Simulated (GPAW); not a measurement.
Crystal: CrB2.

```
CELL_PARAMETERS angstrom
2.97000 0.00000 0.00000
-1.48500 2.57210 0.00000
0.00000 0.00000 3.07000
ATOMIC_POSITIONS crystal
Cr 0.00000 0.00000 0.00000
B 0.66667 0.33333 0.50000
B 0.33333 0.66667 0.50000
```

Base run:

* Program: GPAW 26.7.0
* Functional: PBEsol
* Potentials or basis: PAW data sets generated in the run's folder for this functional
* Cutoff: 800 eV
* Basis: pw
* k mesh: 8 × 8 × 6
* Occupations: fermi-dirac, width 0.05 eV
* Spin: collinear spin, ferromagnetic start
* Starting moments: [3.0, 0.0, 0.0] μB
* Hubbard terms: Cr d U = 1 eV

Its results: pressure -0.8 GPa; net moment 1.99 μB per cell; site moments Cr +2.03; B -0.03 μB.

Question: After a change of settings the same cell gave: pressure 17.5 GPa; net moment 2.69 μB per cell; site moments Cr +2.86; B -0.05 μB. Which change was it?
A. k mesh from 8 × 8 × 6 to 10 × 10 × 9; hubbard terms from Cr d U = 1 eV to none
B. hubbard terms from Cr d U = 1 eV to Cr d U = 4 eV
C. hubbard terms from Cr d U = 1 eV to none
D. hubbard terms from Cr d U = 1 eV to Cr d U = 2 eV

Answer: B.

Caveats: a cell with one magnetic atom can't hold antiferromagnetic order, which such compounds often take; the U is typed as a test and isn't derived for this compound.

Not every run made on this cell is shown here.

Wall time of the runs with 3 atoms in the input: PBEsol single point, 37 s on one thread of Intel Xeon 6975P-C (Granite Rapids); PBEsol+U band structure (6 runs), 54 to 59 s each on one thread of Arm Neoverse V2; PBEsol band structure, 64 s on one thread of Arm Neoverse V2. The times give a sense of scale, and aren't a controlled comparison. The hosts were shared with other jobs, which can slow a run.
